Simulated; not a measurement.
Crystal: NbRu.

```xyz
2
Lattice="3.1840 0.0000 0.0000 0.0000 3.1840 0.0000 0.0000 0.0000 3.1840" Properties=species:S:1:pos:R:3 pbc="T T T"
Ru    1.5920    1.5920    1.5920
Nb    0.0000    0.0000    0.0000
```

- Program: an electronic-structure code
- Task: relaxation of cell and atoms
- Functional: revPBE
- Dispersion: D3(BJ)
- Potentials or basis: built-in PAW
- Cutoff: 420 eV (not typed: the program's choice for these potentials)
- k mesh: 8 × 8 × 8
- Occupations: fermi-dirac, width 0.05 eV
- Spin: no spin polarisation

At the start: volume 16.14 Å³/atom.

**Question.** How do energy, volume and symmetry change on relaxing?

**Answer.** It ends after 5 steps and the volume is 15.27 Å³/atom (-5.4 %); space group Pm-3m (No. 221, to 0.05 Å).

Step by step:
```
step  energy change (eV)  largest force (eV/Å)  volume (Å³)
   1              0.0000                0.0000        32.28
   2             -0.0700                0.0000        30.79
   3             -0.0717                0.0000        30.52
   4             -0.0717                0.0000        30.54
   5             -0.0710                0.0000        30.54
```

Final structure:
```
CELL_PARAMETERS angstrom
3.12575 0.00000 0.00000
0.00000 3.12575 0.00000
0.00000 0.00000 3.12575
ATOMIC_POSITIONS crystal
Ru 0.50000 0.50000 0.50000
Nb 0.00000 0.00000 0.00000
```

Caveat: the plane-wave basis is chosen anew once the cell has moved, so the energies of steps on either side of that aren't comparable; pairwise dispersion overbinds metals, which lowers pressure and volume; the PAW data sets come from PBE, with cores solved anew for the run's functional, which leaves a small shift of forces and pressure.

The revPBE+D3(BJ) cell relaxation behind this (2 atoms in its input) took 4 s of wall time on 2 threads of Arm Neoverse V2, with a peak memory of 0.31 GiB. The command was `dft run input.yaml --threads 2 --pin off --max-ram 5632MiB --backend cpu --events-out ev --progress --plain --runs-dir out`. The host was shared with other jobs. The program was a development build.
